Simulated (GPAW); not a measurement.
GaAs:

```
CELL_PARAMETERS angstrom
3.99359 0.00000 0.00000
-1.99680 3.45855 0.00000
0.00000 0.00000 6.58611
ATOMIC_POSITIONS crystal
As 0.66667 0.33333 0.87402
As 0.33333 0.66667 0.37402
Ga 0.66667 0.33333 0.49998
Ga 0.33333 0.66667 0.99998
```

Measurements of this composition are mostly on another form, of space group No. 216.

| Property | Result |
| --- | --- |
| Program | GPAW 26.7.0 |
| Task | relaxation of cell and atoms |
| Functional | BLYP |
| Potentials or basis | PAW data sets generated in the run's folder for this functional |
| Cutoff | 600 eV |
| Basis | pw |
| k mesh | 6 × 6 × 3 |
| Occupations | fermi-dirac, width 0.05 eV |
| Spin | no spin polarisation |

At the start: pressure 7.1 GPa; volume 22.74 Å³/atom.

Task: How do energy, volume and symmetry change on relaxing?

Result: Over 6 steps the energy falls by 53.6 meV/atom and the volume is 25.41 Å³/atom (+11.7 %); space group P6_3mc (No. 186, to 0.05 Å).

Step by step:
```
step  energy change (eV)  largest force (eV/Å)  pressure (GPa)  volume (Å³)
   1              0.0000                0.0314            7.14        90.97
   2             -0.0415                0.0189            6.26        91.96
   3             -0.2101                0.0289            0.82       100.03
   4             -0.2141                0.0283            0.08       101.44
   5             -0.2142                0.0213            0.00       101.61
   6             -0.2143                0.0121           -0.02       101.65
```

Final structure:
```xyz
4
Lattice="4.1439 0.0000 0.0000 -2.0719 3.5887 0.0000 0.0000 0.0000 6.8357" Properties=species:S:1:pos:R:3 pbc="T T T"
As    2.0719    1.1962    5.9727
As    0.0000    2.3925    2.5549
Ga    2.0719    1.1962    3.4195
Ga    0.0000    2.3925    6.8373
```

Caveat: the real-space grid changes only in steps as the cell moves.

The BLYP cell relaxation behind this (4 atoms in its input) needed 78 s of wall time on one thread of Arm Neoverse V2. The host was shared with other jobs, which can slow a run.
